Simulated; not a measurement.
## CaF$_{2}$ (Fm-3m), two-dimensional strain map

The calculation used DFT PBE, scalar-relativistic, plane waves, PAW. Settings: plane waves to 420 eV, k-mesh 8×8×8 (Γ-centred), Gaussian smearing 0.05 eV. No spin polarisation. Energies are free energies at this smearing, counted from the undisturbed cell; pressure is positive in compression.

Zero of the scan (as given, not relaxed at this level; it stands at 2.2 GPa):

```xyz
3
Lattice="0.0000 2.7313 2.7313 2.7313 0.0000 2.7313 2.7313 2.7313 0.0000" Properties=species:S:1:pos:R:3 pbc="T T T"
Ca    0.0000    0.0000    0.0000
F     1.3656    1.3656    1.3656
F     4.0969    4.0969    4.0969
```

The cell is strained by p along both x and y and by q along z, fractional coordinates fixed. Points are written (p, q).

Energy above the undisturbed cell in meV/atom (a dash: not computed):

```csv
p \ q,-0.080,-0.040,0.000,0.040,0.080
-0.080,323.2,228.5,168.9,139.6,136.6
-0.040,148.9,82.4,46.4,36.2,48.4
0.000,65.7,?,0.0,3.3,25.8
0.040,51.7,?,11.4,23.7,52.8
0.080,89.9,66.8,?,84.1,?
```

**Question.** Fill in the withheld energies.

**Answer.** (0.000, -0.040): 19.4; (0.040, -0.040): 19.3; (0.080, 0.000): 66.2; (0.080, 0.080): 117.1.

Cost: 25 of the runs behind this (PBE single point; inputs of 3 atoms) took 0.56 to 1.5 s of wall time each (median 0.99 s), on one thread of Arm Neoverse V1 or Intel Xeon 6975P-C (Granite Rapids). The hosts were shared with other jobs. The program was a development build.
